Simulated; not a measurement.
Runs of the program on BaTiO3. The typed cell holds 10 atoms: a = 5.655 Å, b = 5.655 Å, c = 5.670 Å, α = 60.09°, β = 60.09°, γ = 60.00°.

| task | level | U | cell | cutoff (eV) | hubbard projectors | double counting | gap on the mesh (eV) | pressure (GPa) | relaxed volume (Å³/atom) | largest force (eV/Å) |
| --- | --- | --- | --- | --- | --- | --- | --- | --- | --- | --- |
| single point | PBE | - | as given | 300 | - | - | 0.35 | 65.1 | - | 20.38 |
| relaxation of cell and atoms | PBEsol+U | Ti d U = 5 eV | relaxed | 420 | ortho-atomic (the default) | fll (the default) | 2.39 | 0.0 | (a) | - |
| relaxation of cell and atoms | r2SCAN+D3(BJ) | - | relaxed | 500 | - | - | 2.77 | 0.0 | (b) | 0.01 |
| relaxation of cell and atoms | PBE+D3(BJ) | - | relaxed | 420 | - | - | 2.44 | 0.0 | 12.98 | - |

Alike in all rows: potentials or basis built-in PAW; no spin polarisation; k mesh 6 × 6 × 6; smearing fermi-dirac 0.05 eV.

Problem. Estimate the missing entries.

Solution. (a) 12.64; (b) 12.85.

Caveats: spin-orbit coupling is left out, which moves the levels of the heavy elements; the plane-wave basis is chosen anew once the cell has moved, so the energies of steps on either side of that aren't comparable (some runs); the PAW data sets come from PBE, with cores solved anew for the run's functional, which leaves a small shift of forces and pressure (some runs); the pressure on the cell as given is tens of GPa (some runs); the pressure holds a Pulay correction of +23.5 GPa for the finite cutoff (some runs); forces of over 1 eV/Å show positions far from the minimum, so gaps and moduli don't describe the material at rest (some runs); the cutoff lies under the one recommended for these potentials (some runs).

A k mesh can miss the band edges, and the runs leave out spin-orbit coupling on Ba.

Wall-clock times with 10 atoms in the input: PBE single point, 15 s; PBE+D3(BJ) cell relaxation, 4.5 min; PBEsol+U cell relaxation, 4.6 min; r2SCAN+D3(BJ) cell relaxation, 6.9 min. They ran on 4 threads of Arm Neoverse V2. Launch command: `dft run input.yaml --threads 4 --pin off --max-ram 11264MiB --backend cpu --events-out ev --progress --plain --runs-dir out`. Each time covers all that its run computed. The hosts were shared with other jobs. The program was a development build.
